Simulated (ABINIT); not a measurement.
# NiO2 (P6_3/mmc) in ABINIT: single point with PBE

Aim: the single point of NiO2 with PBE.

Everything below comes from runs of ABINIT 10.8.3 (patched build). Logs are shortened: lines on timing, memory, paths and dates and some standing lists are left out, and cuts for length are marked. The log counts tension as positive stress, the text compression.

**1. The crystal as given**

It takes space group P6_3/mmc (No. 194, hexagonal). The conventional cell has a = 2.912 Å, b = 2.912 Å, c = 10.555 Å, α = 90.00°, β = 90.00°, γ = 120.00°. Ni (site symmetry -3m) has 6 O at 1.93 Å as nearest neighbours. O (site symmetry 3m) has 3 Ni at 1.93 Å as nearest neighbours.

The cell comes from a database or a generator and needn't be the stable form of this composition.

**2. Single point, PBE, collinear spin, ferromagnetic start**

File run.abi:

```
pp_dirpath "./"
pseudos "Ni.GGA_PBE-JTH.xml, O.GGA_PBE-JTH.xml"

acell 2.9121517351 2.9121517351 10.55527 Angstrom
rprim
     1.0000000000     0.0000000000     0.0000000000
    -0.5000000000     0.8660254038     0.0000000000
     0.0000000000     0.0000000000     1.0000000000
ntypat 2
znucl 28 8
natom 6
typat 1 1 2 2 2 2
xcart
     0.0000000000     0.0000000000     5.2776350000
     0.0000000000     0.0000000000     0.0000000000
    -0.0000000002     1.6813315883     6.2178878963
    -0.0000000002     1.6813315883     9.6150171037
     1.4560758677     0.8406657940     4.3373821037
     1.4560758677     0.8406657940     0.9402528963 Angstrom

ecut 41.0
pawecutdg 63.0
pawxcdev 0

kptopt 1
ngkpt 10 10 3
nshiftk 1
shiftk 0.0 0.0 0.0

ixc 11

nband 37
occopt 3
tsmear 0.00183747

nsppol 2
spinat
     0.0000000000     0.0000000000     2.5000000000
     0.0000000000     0.0000000000     2.5000000000
     0.0000000000     0.0000000000     0.0000000000
     0.0000000000     0.0000000000     0.0000000000
     0.0000000000     0.0000000000     0.0000000000
     0.0000000000     0.0000000000     0.0000000000

nstep 100
tolvrs 1.0e-9

iomode 3
prtwf 0
prtden 0
prteig 0
prtebands 0
```

Potentials or basis: JTH PAW PBE v2.0.

Started as:

```
$ abinit run.abi > log 2>&1
```

run.abo:

```text
.Version 10.8.3 of ABINIT
 Symmetries : space group P6_3/m m c (#194); Bravais hP (primitive hexag.)
================================================================================
 Values of the parameters that define the memory need of the present run
     intxc =       0    ionmov =       0      iscf =      17    lmnmax =      18
     lnmax =       6     mgfft =     120  mpssoang =       3    mqgrid =    7127
     natom =       6  nloc_mem =       2    nspden =       2   nspinor =       1
    nsppol =       2      nsym =      24    n1xccc =       1    ntypat =       2
    occopt =       3   xclevel =       2
       mpw =        6596          nfft =      122880          nkpt =          28
 PAW method is used; the additional fine FFT grid is defined by:
   mgfftf=       144    nfftf =    230400
================================================================================
================================================================================

--------------------------------------------------------------------------------
------------- Echo of variables that govern the present computation ------------
--------------------------------------------------------------------------------
 -outvars: echo values of preprocessed input variables --------
            acell      5.5031692164E+00  5.5031692164E+00  1.9946569485E+01 Bohr
              amu      5.86900000E+01  1.59994000E+01
             ecut      4.10000000E+01 Hartree
              ixc          11
         kptrlatt       10    0    0      0   10    0      0    0    3
          kptrlen      5.50316922E+01
            natom           6
            nband          37
            ngfft          32      32     120
          ngfftdg          40      40     144
             nkpt          28
           nspden           2
           nsppol           2
            nstep         100
             nsym          24
           ntypat           2
           occopt           3
        pawecutdg      6.30000000E+01 Hartree
         pawxcdev           0
           prtden           0
        prtebands           0
           prteig           0
            prtwf           0
            rprim      1.0000000000E+00  0.0000000000E+00  0.0000000000E+00
                      -5.0000000000E-01  8.6602540380E-01  0.0000000000E+00
                       0.0000000000E+00  0.0000000000E+00  1.0000000000E+00
          spgroup         194
           spinat      0.0000000000E+00  0.0000000000E+00  2.5000000000E+00
                       0.0000000000E+00  0.0000000000E+00  2.5000000000E+00
                       0.0000000000E+00  0.0000000000E+00  0.0000000000E+00
                       0.0000000000E+00  0.0000000000E+00  0.0000000000E+00
                       0.0000000000E+00  0.0000000000E+00  0.0000000000E+00
                       0.0000000000E+00  0.0000000000E+00  0.0000000000E+00
           tolvrs      1.00000000E-09
           tsmear      1.83747000E-03 Hartree
            typat      1  1  2  2  2  2
           useylm           1
           xangst      0.0000000000E+00  0.0000000000E+00  5.2776350000E+00
                       0.0000000000E+00  0.0000000000E+00 -2.9296759463E-16
                       2.2028323906E-16  1.6813315882E+00  6.2178878963E+00
                       2.2028323906E-16  1.6813315882E+00  9.6150171037E+00
                       1.4560758675E+00  8.4066579411E-01  4.3373821037E+00
                       1.4560758675E+00  8.4066579411E-01  9.4025289630E-01
            xcart      0.0000000000E+00  0.0000000000E+00  9.9732847425E+00
                       0.0000000000E+00  0.0000000000E+00 -5.5362851761E-16
                       4.1627499195E-16  3.1772562286E+00  1.1750105206E+01
                       4.1627499195E-16  3.1772562286E+00  1.8169749022E+01
                       2.7515846082E+00  1.5886281143E+00  8.1964642794E+00
                       2.7515846082E+00  1.5886281143E+00  1.7768204631E+00
             xred      0.0000000000E+00  0.0000000000E+00  5.0000000000E-01
                       0.0000000000E+00  0.0000000000E+00 -2.7755575616E-17
                       3.3333333333E-01  6.6666666667E-01  5.8907900000E-01
                       3.3333333333E-01  6.6666666667E-01  9.1092100000E-01
                       6.6666666667E-01  3.3333333333E-01  4.1092100000E-01
                       6.6666666667E-01  3.3333333333E-01  8.9078999997E-02
            znucl       28.00000    8.00000

================================================================================

 chkinp: Checking input parameters for consistency.

[... 167 lines left out ...]
    5      1.45607586755000     0.84066579410562     4.33738210370000
    6      1.45607586755000     0.84066579410562     0.94025289630000

 cartesian forces (hartree/bohr) at end:
    1      0.00000000000000     0.00000000000000     0.00000000000000
    2      0.00000000000000     0.00000000000000     0.00000000000000
    3      0.00000000000000     0.00000000000000    -0.01122098589730
    4      0.00000000000000    -0.00000000000000     0.01122098589730
    5     -0.00000000000000    -0.00000000000000     0.01122098589730
    6     -0.00000000000000     0.00000000000000    -0.01122098589730
 frms,max,avg= 5.2896235E-03 1.1220986E-02   0.000E+00  0.000E+00  0.000E+00 h/b

 cartesian forces (eV/Angstrom) at end:
    1      0.00000000000000     0.00000000000000     0.00000000000000
    2      0.00000000000000     0.00000000000000     0.00000000000000
    3      0.00000000000000     0.00000000000000    -0.57700629435299
    4      0.00000000000000    -0.00000000000000     0.57700629435299
    5     -0.00000000000000    -0.00000000000000     0.57700629435299
    6     -0.00000000000000     0.00000000000000    -0.57700629435299
 frms,max,avg= 2.7200338E-01 5.7700629E-01   0.000E+00  0.000E+00  0.000E+00 e/A
 length scales=  5.503169216426  5.503169216426 19.946569485011 bohr
              =  2.912151735100  2.912151735100 10.555270000000 angstroms
 Fermi (or HOMO) energy (hartree) =   0.07218   Average Vxc (hartree)=  -0.34512
 Magnetization (Bohr magneton)=  9.66267066E-11
 Total spin up =  3.00000000E+01   Total spin down =  3.00000000E+01
 Eigenvalues (hartree) for nkpt=  28  k points, SPIN UP:
 kpt#   1, nband= 37, wtk=  0.00333, kpt=  0.0000  0.0000  0.0000 (reduced coord)
  -3.76650   -3.76650   -2.31285   -2.31285   -2.31285   -2.31285   -2.30082   -2.30082
  -0.63950   -0.63862   -0.56345   -0.56186   -0.12846   -0.12846   -0.12833   -0.12833
  -0.12493   -0.11525   -0.01297   -0.01297   -0.01295   -0.01295    0.00338    0.01789
   0.01789    0.01843    0.01843    0.02423    0.04629    0.05132    0.13035    0.13035
   0.13081    0.13081    0.30531    0.36972    0.37344
      occupation numbers for kpt#   1
   1.00000    1.00000    1.00000    1.00000    1.00000    1.00000    1.00000    1.00000
   1.00000    1.00000    1.00000    1.00000    1.00000    1.00000    1.00000    1.00000
   1.00000    1.00000    1.00000    1.00000    1.00000    1.00000    1.00000    1.00000
   1.00000    1.00000    1.00000    1.00000    1.00000    0.99999    0.00000    0.00000
   0.00000    0.00000    0.00000    0.00000    0.00000
 prteigrs : prtvol=0 or 1, do not print more k-points.

 Eigenvalues (hartree) for nkpt=  28  k points, SPIN DOWN:
 kpt#   1, nband= 37, wtk=  0.00333, kpt=  0.0000  0.0000  0.0000 (reduced coord)
  -3.76650   -3.76650   -2.31285   -2.31285   -2.31285   -2.31285   -2.30082   -2.30082
  -0.63950   -0.63862   -0.56345   -0.56186   -0.12846   -0.12846   -0.12833   -0.12833
  -0.12493   -0.11525   -0.01297   -0.01297   -0.01295   -0.01295    0.00338    0.01789
   0.01789    0.01843    0.01843    0.02423    0.04629    0.05132    0.13035    0.13035
   0.13081    0.13081    0.30531    0.36972    0.37344
      occupation numbers for kpt#   1
   1.00000    1.00000    1.00000    1.00000    1.00000    1.00000    1.00000    1.00000
   1.00000    1.00000    1.00000    1.00000    1.00000    1.00000    1.00000    1.00000
   1.00000    1.00000    1.00000    1.00000    1.00000    1.00000    1.00000    1.00000
   1.00000    1.00000    1.00000    1.00000    1.00000    0.99999    0.00000    0.00000
   0.00000    0.00000    0.00000    0.00000    0.00000
 prteigrs : prtvol=0 or 1, do not print more k-points.

--- !EnergyTerms
iteration_state     : {dtset: 1, }
comment             : Components of total free energy in Hartree
kinetic             :  8.69958533592778E+01
hartree             :  1.93760676445313E+02
xc                  : -2.48342460532371E+01
Ewald energy        : -1.54950464410833E+02
psp_core            :  7.15118114325749E+00
local_psp           : -5.07504725336498E+02
PAW spherical_terms : -6.79525458176798E+00
internal            : -4.06176979434488E+02
'-kT*entropy'       : -3.99400040918800E-07
total_energy        : -4.06176979833888E+02
total_energy_eV     : -1.10526386824860E+04
...

--- !EnergyTermsDC
iteration_state     : {dtset: 1, }
comment             : '"Double-counting" decomposition of free energy'
band_energy         : -4.90602853025116E+01
Ewald energy        : -1.54950464410833E+02
psp_core            :  7.15118114325749E+00
xc_dc               : -1.86317889769000E+02
PAW spherical_terms : -2.29995221305785E+01
internal            : -4.06176980469666E+02
'-kT*entropy'       : -3.99400040918800E-07
total_energy_dc     : -4.06176980869066E+02
total_energy_dc_eV  : -1.10526387106546E+04
...

--- !EnergyTermsWithPAWCore
iteration_state     : {dtset: 1, }
comment             : 'Components of total free energy, including PAW core contributions'
Total energy        : -3.34248048951050E+03
Total energy DC     : -3.34248049054567E+03
Total energy (eV)   : -9.09535276197257E+04
Total energy DC (eV): -9.09535276478944E+04
...

 Cartesian components of stress tensor (hartree/bohr^3)
  sigma(1 1)=  4.04320624E-04  sigma(3 2)=  0.00000000E+00
  sigma(2 2)=  4.04320623E-04  sigma(3 1)=  0.00000000E+00
  sigma(3 3)=  1.49267260E-04  sigma(2 1)=  0.00000000E+00

-Cartesian components of stress tensor (GPa)         [Pressure= -9.3942E+00 GPa]
- sigma(1 1)=  1.18955234E+01  sigma(3 2)=  0.00000000E+00
- sigma(2 2)=  1.18955234E+01  sigma(3 1)=  0.00000000E+00
- sigma(3 3)=  4.39159442E+00  sigma(2 1)=  0.00000000E+00

== END DATASET(S) ==============================================================
================================================================================

 -outvars: echo values of variables after computation  --------
            acell      5.5031692164E+00  5.5031692164E+00  1.9946569485E+01 Bohr
           etotal     -4.0617698087E+02
            fcart      6.5238655939E-29  3.7665555568E-29  2.8912057933E-19
                       6.5238655939E-29  3.7665555568E-29  2.8912057933E-19
                       4.5667059158E-28  7.1564555578E-28 -1.1220985897E-02
                       2.6095462376E-28 -7.5331111135E-29  1.1220985897E-02
                      -7.1762521533E-28 -8.6630777805E-28  1.1220985897E-02
                      -1.3047731188E-28  1.5066222227E-28 -1.1220985897E-02
            rprim      1.0000000000E+00  0.0000000000E+00  0.0000000000E+00
                      -5.0000000000E-01  8.6602540380E-01  0.0000000000E+00
                       0.0000000000E+00  0.0000000000E+00  1.0000000000E+00
           strten      4.0432062385E-04  4.0432062334E-04  1.4926726023E-04
                       0.0000000000E+00  0.0000000000E+00  0.0000000000E+00
           xangst      0.0000000000E+00  0.0000000000E+00  5.2776350000E+00
                       0.0000000000E+00  0.0000000000E+00 -2.9296759463E-16
                       2.2028323906E-16  1.6813315882E+00  6.2178878963E+00
                       2.2028323906E-16  1.6813315882E+00  9.6150171037E+00
                       1.4560758675E+00  8.4066579411E-01  4.3373821037E+00
                       1.4560758675E+00  8.4066579411E-01  9.4025289630E-01
             xred      0.0000000000E+00  0.0000000000E+00  5.0000000000E-01
                       0.0000000000E+00  0.0000000000E+00 -2.7755575616E-17
                       3.3333333333E-01  6.6666666667E-01  5.8907900000E-01
                       3.3333333333E-01  6.6666666667E-01  9.1092100000E-01
                       6.6666666667E-01  3.3333333333E-01  4.1092100000E-01
                       6.6666666667E-01  3.3333333333E-01  8.9078999997E-02
 Calculation completed.
```

Run time: 16 min. Hardware: 1 thread of Arm Neoverse V1, shared host; peak memory 0.5 GiB.

Results:

```yaml
Free_energy: -11052.6387 eV
Pressure: -9.4 GPa
Largest_force: 0.577 eV/Å
Band_gap_on_the_k_mesh: 0.96 eV, indirect (least direct gap 1.26 eV)
Net_moment: 0.00 μB per cell
Valence_electrons_inside_the_program's_atomic_spheres: Ni 15.70; O 4.46
```

Forces in eV/Å, atoms in the order of the input:
```
Ni   0.000  0.000  0.000
Ni   0.000  0.000  0.000
O    0.000  0.000 -0.577
O    0.000  0.000  0.577
O    0.000  0.000  0.577
O    0.000  0.000 -0.577
```

Caveat: the starting moments collapsed, and a magnetic state may lie lower; an odd mesh through Γ misses points on the zone boundary, where band edges often lie.

**3. The reference run**

An earlier run on the cell as given: functional PBE; potentials or basis JTH PAW PBE v2.0; cutoff 1116 eV; k mesh 10 × 10 × 3; occupations fermi-dirac, width 0.05 eV; collinear spin, ferromagnetic start; starting moments [1.0, 1.0, 0.0, 0.0, 0.0, 0.0] μB.

- Pressure: -9.4 GPa
- Largest force: 0.577 eV/Å
- Band gap on the k mesh: 0.96 eV, indirect (least direct gap 1.26 eV)
- Net moment: 0.00 μB per cell
- Valence electrons inside the program's atomic spheres: Ni 15.70; O 4.46
